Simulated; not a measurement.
**Guessed and relaxed cells of ScAl**

The guess for ScAl was made by a generator: random cell by space group and Wyckoff sites (Fd-3m, No. 227). Its size is a rough estimate.

start:

Space group Fd-3m:1 (No. 227). a = 6.418 Å, b = 6.418 Å, c = 6.418 Å, α = 90.00°, β = 90.00°, γ = 90.00°
```
atom  site  symmetry       x       y       z
  Sc    8a      -43m  0.5000  0.0000  0.5000
  Al    8b      -43m  0.2500  0.7500  0.2500
```

The calculation used DFT PBE, scalar-relativistic, plane waves, PAW. Cutoff 420 eV, Gaussian smearing, Γ-centred meshes. Cell and atoms relax first on a coarse mesh and then on a finer one. In between, the cell is made exact in the group found at 0.06 Å. In metals the finer mesh still leaves noise of several meV/atom or more. The steps can't lower the symmetry of their start. No spin polarisation.

end:

Space group Fd-3m:1 (No. 227). a = 6.790 Å, b = 6.790 Å, c = 6.790 Å, α = 90.00°, β = 90.00°, γ = 90.00°
```
atom  site  symmetry       x       y       z
  Sc    8a      -43m  0.5000  0.0000  0.5000
  Al    8b      -43m  0.2500  0.7500  0.2500
```

The symmetry stays Fd-3m (No. 227). The end has the NaTl (B32) type. The volume per atom grows by 18.4 %, from 16.5 to 19.6 Å³. The shortest distance goes from 2.78 Å (Sc–Al, Al–Al and Sc–Sc) to 2.94 Å (Sc–Al, Al–Al and Sc–Sc). The energy falls by about 0.13 eV/atom (the start's value is from the coarse mesh).

| Quantity | Value |
| --- | --- |
| Volume per atom | 19.56 Å³ |
| Density | 3.05 g/cm³ |
| Energy over the elements | −0.06 eV/atom |
| Gap on the 12×12×12 mesh of the 4-atom cell | 0 eV (a metal) |

The zero of energy is the elements' standard structures at the same level; no fitted shifts are applied.

The last run used Gaussian smearing of 0.10 eV. The cell is a metal run without spin; a magnetic state may lie lower. Symmetry constrained the relaxation, so the result can be a saddle point. In all, the 3 runs took 20 s on 1 thread of Arm Neoverse V2, on a shared host. Another cell of ScAl relaxed alike, in Pm-3m (a Materials Project cell), lies 0.39 eV/atom lower, so this cell isn't the stable form at this level.
